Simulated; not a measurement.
**RbTeAu: one input, then a changed one**

The cell is COD entry 1510283, as deposited and not checked against the literature; nothing was relaxed.

First run: DFT, PBE, PAW with the program's default frozen-core files, scalar-relativistic.

Command: `dft run input.yaml --threads 2 --pin off --max-ram 6144MiB --backend cpu --events-out ev --progress --plain --runs-dir out` The run took 57 s on 2 threads of Arm Neoverse V1 (shared host).

```yaml
crystal:
  lattice:
    - [5.936, 0.0, 0.0]
    - [0.0, 5.078, 0.0]
    - [0.0, 0.0, 7.205]
  atoms:
    - { symbol: Rb, position: [0.25, 0.5, 0.7073] }
    - { symbol: Rb, position: [0.75, 0.5, 0.2927] }
    - { symbol: Te, position: [0.25, 0.0, 0.2965] }
    - { symbol: Te, position: [0.75, 0.0, 0.7035] }
    - { symbol: Au, position: [0.0, 0.0, 0.0] }
    - { symbol: Au, position: [0.5, 0.0, 0.0] }
kpoints:
  mp_grid: { grid: [5, 6, 4] }
  band_path:
    path:
      - [0.0, 0.0, 0.0]
      - [0.5, 0.0, 0.0]
      - [0.5, 0.5, 0.0]
      - [0.0, 0.5, 0.0]
      - [0.0, 0.0, 0.0]
      - [0.0, 0.0, 0.5]
      - [0.5, 0.0, 0.5]
      - [0.5, 0.5, 0.5]
      - [0.0, 0.5, 0.5]
    npoints: 14
scf:
  occupations: { method: fermi_dirac, width: 0.08 }
hamiltonian:
  xc: pbe
  pseudopotentials: { kind: paw }
output:
  forces: true
  stress: true
  eigenvalues: true
  efg: { contact_densities: true }
  populations: true
  bader: true
  dos: { projected: true, de: 0.2, e_range: [-14, 8] }
  write_density: true
  write_potential: true
  elf: true
  volumetric_format: npy
```

Result: converged; pressure 1.86 GPa; largest force 0.557 eV/Å; gap on the k mesh 0.90 eV (the mesh can miss the band edges); 8 SCF iterations.

Spin–orbit coupling is left out, though it moves levels of the heavy atoms by tenths of an eV or more.

The input is then changed:

```diff
@@ -26,5 +26,6 @@
     npoints: 14
 scf:
-  occupations: { method: fermi_dirac, width: 0.08 }
+  occupations: { method: methfessel_paxton, width: 0.2 }
+  lower_state_search: light
 hamiltonian:
   xc: pbe
@@ -36,9 +37,3 @@
   efg: { contact_densities: true }
   populations: true
-  bader: true
-  dos: { projected: true, de: 0.2, e_range: [-14, 8] }
-  write_density: true
-  write_potential: true
-  elf: true
-  volumetric_format: npy
```

Q: What does the second run give?

A: It converged; energy at zero smearing 0.0 meV/atom from the first run; pressure 1.86 GPa; largest force 0.557 eV/Å; gap on the k mesh 0.90 eV (the mesh can miss the band edges); 8 SCF iterations.
